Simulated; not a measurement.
Property card for SiO₂

The calculation used DFT PBE, scalar-relativistic, plane waves, PAW.

Plane waves to 420 eV, a k mesh through Γ of 6×4×6 on the computed 12-atom cell and Gaussian smearing (0.02 eV); no spin polarisation.

The structure is relaxed at this level of theory with its symmetry kept. This form isn't the usual stable structure of the compound.

```xyz
12
Lattice="5.0470 0.0000 -0.0235 0.0000 8.4041 0.0000 -2.5030 0.0000 4.4607" Properties=species:S:1:pos:R:3 pbc="T T T"
Si    2.1731    7.8877    1.4532
Si    0.3709    3.6857    2.9839
Si   -0.3435    0.5374    2.9857
Si    2.8875    4.7395    1.4514
O     3.4736    0.3415    1.9182
O    -0.9296    4.5436    2.5189
O     1.6945    0.0098   -0.0089
O     1.5912    3.8822    1.9290
O     0.0138    2.1116    3.0537
O     0.8495    4.2119    4.4461
O     0.9528    8.0843    2.5082
O     2.5302    6.3136    1.3835
```

* Space group: C222_1 (No. 20)
* Volume per atom: 15.73 Å³
* Formation energy from the elements' standard states (uncorrected): -2.782 eV/atom
* Kohn–Sham band gap: 5.51 eV, indirect from (0.000, 0.000, 0.490) to Γ
* Löwdin character of the top 1 eV of the valence band: O 2p 97 %
* Löwdin character of the lowest 1 eV of the conduction band: Si 3s 40 %, O 2s 19 %, Si 3p 16 %, unprojected 20 %
* Electron masses at the edge by Cartesian direction of the standard setting (m_e; degenerate bands sorted by energy; no spin-orbit coupling): x: 0.55; y: 0.55; z: 0.56
* Hole masses at the edge by Cartesian direction of the standard setting (m_e; degenerate bands sorted by energy; no spin-orbit coupling): x: 2.2; y: 24; z: 1.2
* Bulk modulus: 19.2 GPa
* Its pressure derivative: 3.2
* Electronic dielectric constant xx, yy, zz of the standard setting (independent particles): 2.3, 2.3, 2.3

Cost: 10 of the runs behind this (inputs of 2 to 12 atoms) needed 1.4 s to 8.7 min of wall time each (median 89 s), on 1 to 2 threads of Arm Neoverse V2 or Intel Xeon at 2.6 GHz (Ice Lake), where recorded. Of these: PBE fixed-volume relaxation (4 runs), 80 to 92 s each on 2 threads; PBE single point, 1.8 min on 2 threads; PBE cell relaxation, 8.7 min on 2 threads. The times give a sense of scale, and aren't a controlled comparison. Some hosts were shared, so the times are rough. The program was a development build.
